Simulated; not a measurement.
# BaGe2 (I4_1/amd)

The calculation used DFT PBE, scalar-relativistic, plane waves, PAW.

Settings: cutoff 420 eV, Γ-centred mesh 10×10×10 on the computed 6-atom cell, Gaussian smearing of 0.10 eV; no spin polarisation.

The structure is relaxed at this level of theory with its symmetry kept. Whether it is the stable form of this composition wasn't checked.

```
Ba Ge
1.0
    -2.40701    2.40701    7.43561
     2.40701   -2.40701    7.43561
     2.40701    2.40701   -7.43561
Ba Ge
2 4
Cartesian
  0.0000 0.0000 0.0000
  0.0000 2.4070 3.7178
  0.0000 0.0000 6.1944
  2.4070 0.0000 2.4766
  2.4070 0.0000 4.9590
  0.0000 0.0000 8.6768
```

```json
{
 "Space group": "I4_1/amd (No. 141)",
 "Volume per atom": "28.72 Å³",
 "Formation energy from the elements' standard states (uncorrected)": "-0.525 eV/atom",
 "Kohn–Sham band gap": "none (metal)",
 "Density of states at the Fermi level": "2.64 states/eV per cell",
 "Löwdin character within 0.5 eV of the Fermi level": "Ge 4p 72 %, Ge 4s 10 %, unprojected 17 %",
 "Bader charges (e)": "Ba (2 in the cell) 1.18, Ge (4 in the cell) -0.59"
}
```

Spin-orbit coupling is left out, which matters for the bands of heavy elements.

Time and hardware: 3 timed runs behind this needed 1.4 s to 4.4 min of wall time each, on one thread of Intel Xeon Platinum 8375C (Ice Lake), where recorded. Among them: PBE single point, 4.4 min. Some hosts were shared, and the program was a development build.
